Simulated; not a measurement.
**Ir (fcc type): how the settings move a single-point run**

Question: which choices in the input matter for Ir (fcc type)?

Program: an electronic-structure code. Level of theory: reference: DFT, PBE, PAW with the program's default frozen-core files, scalar-relativistic. These are calculated values, not measurements.

## Step 1: The starting structure

Symmetry: Fm-3m, No. 225, cubic system. Conventional cell: a = 3.073 Å, b = 3.073 Å, c = 3.073 Å, α = 90.00°, β = 90.00°, γ = 90.00°. Ir (site symmetry m-3m) has 12 Ir at 2.17 Å as nearest neighbours.

As a file:

```cif
data_structure
_symmetry_space_group_name_H-M 'P 1'
_symmetry_Int_Tables_number 1
_cell_length_a 2.1728
_cell_length_b 2.1728
_cell_length_c 2.1728
_cell_angle_alpha 60.000
_cell_angle_beta 60.000
_cell_angle_gamma 60.000
_cell_volume 7.25
loop_
_atom_site_label
_atom_site_type_symbol
_atom_site_fract_x
_atom_site_fract_y
_atom_site_fract_z
_atom_site_occupancy
Ir1 Ir 0.00000 0.00000 0.00000 1
```

## Step 2: The reference run

The input, input.yaml:

```yaml
crystal:
  lattice:
    - [0.0, 1.5364055709, 1.5364055709]
    - [1.5364055709, 0.0, 1.5364055709]
    - [1.5364055709, 1.5364055709, 0.0]
  atoms:
    - { symbol: Ir, position: [0.0, 0.0, 0.0] }
kpoints:
  mp_grid: { grid: [17, 17, 17] }
scf:
  occupations: { method: fermi_dirac, width: 0.1 }
hamiltonian:
  xc: pbe
  pseudopotentials: { kind: paw }
output:
  forces: true
  stress: true
  eigenvalues: true
  populations: true
  write_density: true
  write_potential: true
  elf: true
  volumetric_format: npy
```

Run with:

```sh
$ dft run input.yaml --threads 1 --pin off --max-ram 2048MiB --backend cpu --events-out ev --progress --plain --runs-dir out
```

## Step 3: Changing settings: xc_grid 1

input.yaml, as its differences from that of step 2:

```diff
@@ -19,5 +19,3 @@
   populations: true
-  write_density: true
-  write_potential: true
-  elf: true
-  volumetric_format: npy
+basis:
+  xc_grid: 1
```

Before running it: what results should come out? Wanted: for each run, ending; energy change; pressure; gap; force.

As calculated:

```tsv
run	ending	energy change	pressure (GPa)	gap (eV)	force (eV/Å)	cycles	time
reference	converged	0	1258.9	0.00	0.00	7	1.9 s
1: xc_grid 1	converged	0.0 meV/atom	1258.9	0.00	0.00	7	1.7 s
```

Times don't compare one to one where runs were asked for different outputs or read a saved state (see the inputs); cycles may leave out searches for a lower state.

Residual by cycle in the longest SCF loop of each run; runs are numbered as in the table. The quantity is the density residual dr2, in eV.

```tsv
cycle	reference	run 1
1	23.1	23.1
2	1.73	1.73
3	0.0897	0.0897
4	2.6e-4	2.6e-4
5	4.8e-6	4.8e-6
6	1.2e-7	1.2e-7
7	4.7e-10	4.7e-10
```

**Reading.** Changing the numerical grids leaves the energy as it was (0.0 meV/atom). The structure is not at rest: the sound run finds 1259 GPa, so these are no properties of the relaxed crystal. 

**Sources of the measured values.**

Iridium (fcc metal, Fm-3m): electronic spectra and dielectric response

Iridium is a face-centred cubic metal held together largely by a broad, partly filled 5d band that crosses the Fermi level, so its low-energy optical response joins free-carrier and interband parts. Reflectivity of a sputtered polycrystalline film on oxidised silicon at room temperature, analysed by Kramers–Kronig transformation and Drude–Lorentz fitting, gives a bound-charge dielectric constant at zero frequency of 48 ± 10 [3]. This excludes the Drude term and corresponds to the interband part of a calculated response. Because the crystal is cubic, the film gives the same optical information as a single crystal [3]. The interband absorption peaks include those at 1.0, 1.9, 3.1 and 4.2 eV; they are assigned to transitions from occupied to empty 5d bands with the help of a calculated density of states [3].

Valence-band photoemission on iridium powder places the d-band centre at −3.99 eV relative to the Fermi level [4]. The spectrum samples occupied states only, so a centre taken over the whole d band would lie higher.

The empty 5d states appear at the L₃ edge. The fitted white-line maximum of a powder at room temperature is at 11218.1 ± 0.1 eV [1], while the first derivative for a metal foil gives a threshold of 11215.8 eV [2]. The two mark different points of the edge and need not coincide.

For the metallic component of the 4f₇/₂ and 4f₅/₂ core levels, photoemission gives about 61.0 and 64.0 eV in an anodised Ir(Ni) film on glassy carbon [5], and 60.8 and 63.8 eV in a partly oxidised film grown by atomic layer deposition on NiO/Ni/ZrO₂/n-Si [6]. The spin-orbit splitting is 3.0 eV in both.

Sources

[1] "Spin-Orbit Coupling in Iridium-Based 5d Compounds Probed by X-ray Absorption Spectroscopy" (2012, arXiv:1205.6540)
[2] "Iridium Single Atoms to Nanoparticles: Nurturing the Local Synergy with Cobalt‐Oxide Supported Palladium Nanoparticles for Oxygen Reduction Reaction" (2024, doi:10.1002/advs.202404076)
[3] "Dielectric constants of Ir, Ru, Pt, and IrO2: Contributions from bound charges" (2006, arXiv:cond-mat/0607027)
[4] "Sub-10-nm-sized Au@AuxIr1−x metal-core/alloy-shell nanoparticles as highly durable catalysts for acidic water splitting" (2024, doi:10.1093/nsr/nwae056)
[5] "Oxygen Evolution Reaction at IrO2/Ir(Ni) Film Electrodes Prepared by Galvanic Replacement and Anodization: Effect of Precursor Ni Film Thickness" (2019, doi:10.3390/molecules24112095)
[6] "Atomically dispersed iridium catalysts on silicon photoanode for efficient photoelectrochemical water splitting" (2023, doi:10.1038/s41467-023-36335-0)

Of two timed runs behind this, the shorter took 1.7 s of wall time and the longer 1.9 s, on one thread of Arm Neoverse V1. The hosts were shared with other jobs. The program was a development build.
